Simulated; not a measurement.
# Si: strain energy, fitted

Si, P6_3/mmc, a = 3.851 Å, c = 6.365 Å. This isn't the element's structure at ambient conditions. The program: PBE, PAW, 420 eV, Γ-centred 12×12×6 mesh on 4 atoms, Gaussian smearing 0.02 eV; no spin polarisation. Series: shear of c along a, cell held, atoms relaxed; x is the strain in per cent (engineering shear). y is the free energy over the unstrained cell, V0 = 20.440 Å³/atom. Symmetry makes y even in x.

| x (%) | y (meV/atom) |
| --- | --- |
| 0.0 | 0.00 |
| 1.5 | 0.70 |
| 3.0 | 2.80 |
| 4.5 | 6.30 |
| 6.0 | ? |
| 9.0 | 25.02 |

Question: Fit y = c2 x² + c4 x⁴ to the other rows, turn c2 into a modulus, and predict the missing energy.

Answer: Least squares on the rows shown. y = 0.31174 x² − 3.5211×10⁻⁵ x⁴. In eV per unit strain² c2 is 3.117; this is the shear stiffness (E = ½ C V0 γ²): 2 × 3.117 × 160.2 / (20.440) = 49 GPa. At x = 6.0 the fit asked for gives 11.18 meV/atom. The run gave 11.17 meV/atom, so the fit is 0.01 meV/atom too high, a small miss on the scale of the series.

Timing: 12 of the runs behind this (inputs of 4 atoms) needed 4.3 to 52 s of wall time each (median 26 s), on one thread of Arm Neoverse V1 or Intel Xeon Platinum 8259CL (Skylake/Cascade Lake). The hosts were shared, so the times are rough. The program was a development build.
